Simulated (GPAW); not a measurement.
Runs of GPAW 26.7.0 on Sb. Symmetry: R-3m, No. 166, trigonal system. Conventional cell: a = 4.308 Å, b = 4.308 Å, c = 11.274 Å, α = 90.00°, β = 90.00°, γ = 120.00°. Around Sb (site symmetry 3m) lie 3 Sb at 2.91 Å. 

| task | level | cell | k mesh | optimizer | fmax | max steps | convergence | gap on the mesh (eV) | pressure (GPa) | relaxed volume (Å³/atom) | largest force (eV/Å) |
| --- | --- | --- | --- | --- | --- | --- | --- | --- | --- | --- | --- |
| relaxation of cell and atoms | PBEsol | relaxed | 6 × 6 × 6 | BFGS | 0.02 eV/Å | 60 | density=1e-05 forces=0.0001 | none | 0.1 | (a) | - |
| relaxation of cell and atoms | PBEsol+D3 | relaxed | 6 × 6 × 6 | BFGS | 0.02 eV/Å | 60 | density=1e-05 forces=0.0001 | none | -0.1 | 29.36 | 0.02 |
| relaxation of cell and atoms | PBEsol+D3(BJ)+ATM | relaxed | 6 × 6 × 6 | BFGS | 0.02 eV/Å | 60 | density=1e-05 forces=0.0001 | none | 0.0 | 28.51 | - |
| relaxation of cell and atoms | PBEsol+D3(BJ) | relaxed | 6 × 6 × 6 | BFGS | 0.02 eV/Å | 60 | density=1e-05 forces=0.0001 | none | 0.0 | 28.35 | - |
| single point | PBEsol | atoms moved at random, drawn with an rms of 0.05 Å | 8 × 8 × 8 | - | - | - | - | none | -0.8 | - | 0.12 |

Alike in all rows: potentials or basis PAW data sets generated in the run's folder for this functional, pw; no spin polarisation; cutoff (eV) 600; smearing fermi-dirac 0.05 eV.

Q: Fill in the values left out.

A: (a) 29.96.

Caveats: the real-space grid changes only in steps as the cell moves (some runs); pairwise dispersion overbinds metals, which lowers pressure and volume (some runs).

A k mesh can miss the band edges, and the runs leave out spin-orbit coupling on Sb.

A gap of «none» marks a metal or a gap under the smearing width.

Runs at the PBE level aren't shown here.

Timing: 5 timed runs behind this (inputs of 2 atoms) needed 7 to 11 min of wall time each (median 7.7 min), on one thread of Intel Xeon at 2.5 GHz (Skylake/Cascade Lake). Among them: PBEsol cell relaxation, 7 min; PBEsol+D3(BJ) cell relaxation, 7.7 min; PBEsol single point, 8.6 min; PBEsol+D3 cell relaxation, 11 min. This isn't a like-for-like benchmark. The hosts were shared, so the times are rough.
